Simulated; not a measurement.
CoS:

```
Co S
1.0
     3.62338    0.00000    0.00000
     0.00000    3.62338    0.00000
     0.00000    0.00000    5.01289
Co S
2 2
Direct
  0.50000 0.50000 0.00000
  0.00000 0.00000 0.00000
  0.00000 0.50000 0.23491
  0.50000 0.00000 0.76509
```

Measurements of this composition are mostly on another form, of space group No. 194.

Base run:

- Program: an electronic-structure code
- Functional: PBE
- Potentials or basis: built-in PAW
- Cutoff: 420 eV (not typed: the program's choice for these potentials)
- k mesh: 6 × 6 × 5
- Occupations: fermi-dirac, width 0.05 eV
- Spin: collinear spin, ferromagnetic start
- Starting moments: [3.0, 3.0, 0.0, 0.0] μB
- Fixed moment: 6 μB

Its results: pressure 23.1 GPa; site moments Co +2.21; S +0.38 μB; largest force 3.093 eV/Å.

Problem. After a change of settings the same cell gave: pressure 3.2 GPa; site moments Co +0.47; S +0.02 μB; largest force 0.371 eV/Å. Which change was it?
A. fixed moment from 6 μB to 4 μB; moments at the start from [3.0, 3.0, 0.0, 0.0] to [2.0, 2.0, 0.0, 0.0]
B. fixed moment from 6 μB to 3 μB; moments at the start from [3.0, 3.0, 0.0, 0.0] to [1.5, 1.5, 0.0, 0.0]
C. fixed moment from 6 μB to 5 μB; moments at the start from [3.0, 3.0, 0.0, 0.0] to [2.5, 2.5, 0.0, 0.0]
D. fixed moment from 6 μB to 1 μB; moments at the start from [3.0, 3.0, 0.0, 0.0] to [0.5, 0.5, 0.0, 0.0]

Solution. D.

Caveats: the total moment is fixed, so each spin has its own Fermi level; the thresholds are loose for stress; forces of over 1 eV/Å show positions far from the minimum, so gaps and moduli don't describe the material at rest (some runs).

Time and hardware: 7 timed runs behind this (PBE single point; inputs of 4 atoms) needed 4.7 to 8.8 s of wall time each (median 6.2 s), on 2 threads of Intel Xeon Platinum 8259CL (Skylake/Cascade Lake). Launch command: `dft run input.yaml --threads 2 --pin off --max-ram 5632MiB --backend cpu --events-out ev --progress --plain --runs-dir out`. The hosts were shared, so the times are rough. The program was a development build.
